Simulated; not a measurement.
Crystal: ThAs.

```
CELL_PARAMETERS angstrom
0.00000 2.98600 2.98600
2.98600 0.00000 2.98600
2.98600 2.98600 0.00000
ATOMIC_POSITIONS crystal
Th 0.00000 0.00000 0.00000
As 0.50000 0.50000 0.50000
```

Base run:

| Quantity | Value |
| --- | --- |
| Program | unnamed code |
| Functional | revPBE |
| Potentials or basis | built-in PAW |
| Cutoff | 420 eV (not typed: the program's choice for these potentials) |
| k mesh | 8 × 8 × 8 |
| Occupations | fermi-dirac, width 0.05 eV |
| Spin | no spin polarisation |

Its results: band gap on the k mesh none (metal or under the smearing width); pressure 3.3 GPa.

**Question.** The run is repeated on the same cell with these changes: functional from revPBE to PBEsol. What comes out?

**Answer.** Band gap on the k mesh none (metal or under the smearing width); pressure -1.4 GPa.

PBEsol binds more tightly than revPBE, so the same cell stands under less pressure.

Caveats: spin-orbit coupling is left out, which moves the levels of the heavy elements; the PAW data sets come from PBE, with cores solved anew for the run's functional, which leaves a small shift of forces and pressure.

Wall time of the runs with 2 atoms in the input: PBEsol band structure, 3.4 s; revPBE band structure, 4.4 s. They ran on 2 threads of AMD EPYC 7R43 (Zen 3). The times give a sense of scale, and aren't a controlled comparison. The hosts were shared, so the times are rough. The program was a development build.
